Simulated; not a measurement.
The system is PtS.

```
Pt S
1.0
     3.49446    0.00000    0.00000
     0.00000    3.49446    0.00000
     0.00000    0.00000    6.11629
Pt S
2 2
Direct
  0.00000 0.50000 0.00000
  0.50000 0.00000 0.50000
  0.00000 0.00000 0.25000
  0.00000 0.00000 0.75000
```

The cell comes from a database or a generator and needn't be the stable form of this composition.

| Item | Value |
| --- | --- |
| Program | unnamed code |
| Task | relaxation of cell and atoms |
| Functional | PBE |
| Potentials or basis | built-in PAW |
| Cutoff | 420 eV (not typed: the program's choice for these potentials) |
| k mesh | 8 × 8 × 5 |
| Occupations | fermi-dirac, width 0.05 eV |
| Spin | no spin polarisation |

At the start: volume 18.67 Å³/atom.

Task: Where does the relaxation end?

Result: It ends after 4 steps and the volume is 19.06 Å³/atom (+2.1 %); space group P4_2/mmc (No. 131, to 0.05 Å).

Step by step:
```
step  energy change (eV)  largest force (eV/Å)  volume (Å³)
   1              0.0000                0.0000        74.69
   2             -0.0117                0.0000        76.41
   3             -0.0122                0.0000        76.24
   4             -0.0126                0.0000        76.24
```

Final structure:
```
CELL_PARAMETERS angstrom
3.53175 0.00000 0.00000
0.00000 3.53175 0.00000
0.00000 0.00000 6.11213
ATOMIC_POSITIONS crystal
Pt 0.00000 0.50000 0.00000
Pt 0.50000 0.00000 0.50000
S 0.00000 0.00000 0.25000
S 0.00000 0.00000 0.75000
```

Caveat: the plane-wave basis is chosen anew once the cell has moved, so the energies of steps on either side of that aren't comparable.

Time and hardware: a run of the PBE cell relaxation behind this (4 atoms in its input) took 14 s on one thread of Intel Xeon at 2.3 GHz, with a peak memory of 0.41 GiB. Command: `dft run input.yaml --threads 1 --pin off --max-ram 3584MiB --backend cpu --events-out ev --progress --plain --runs-dir out`. The host was shared, and the program was a development build.
